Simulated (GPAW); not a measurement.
The system is InP.

```
In P
1.0
     0.00000    2.93050    2.93050
     2.93050    0.00000    2.93050
     2.93050    2.93050    0.00000
In P
1 1
Direct
  0.00000 0.00000 0.00000
  0.75000 0.75000 0.75000
```

| Property | Result |
| --- | --- |
| Program | GPAW 26.7.0 |
| Task | relaxation of cell and atoms |
| Functional | PBEsol |
| Dispersion | D3(BJ) |
| Potentials or basis | PAW data sets generated in the run's folder for this functional |
| Cutoff | 600 eV |
| Basis | pw |
| k mesh | 8 × 8 × 8 |
| Occupations | fermi-dirac, width 0.05 eV |
| Spin | no spin polarisation |

At the start: pressure -1.5 GPa; volume 25.17 Å³/atom.

Question: Where does the relaxation end?

Answer: Over 3 steps the energy falls by 2.6 meV/atom and the volume is 24.60 Å³/atom (-2.2 %); space group F-43m (No. 216, to 0.05 Å).

The path:
```tsv
step	energy change (eV)	largest force (eV/Å)	pressure (GPa)	volume (Å³)
1	0.0000	0.0000	-1.54	50.33
2	-0.0022	0.0000	-1.19	50.07
3	-0.0051	0.0000	0.04	49.20
```

Final structure:
```
In P
1.0
     0.00000    2.90840    2.90840
     2.90840    0.00000    2.90840
     2.90840    2.90840    0.00000
In P
1 1
Direct
  0.00000 0.00000 0.00000
  0.75000 0.75000 0.75000
```

Caveat: the real-space grid changes only in steps as the cell moves.

Timing: the PBEsol+D3(BJ) cell relaxation behind this (2 atoms in its input) needed 55 s of wall time on one thread of Intel Xeon Platinum 8488C (Sapphire Rapids). The host was shared with other jobs.
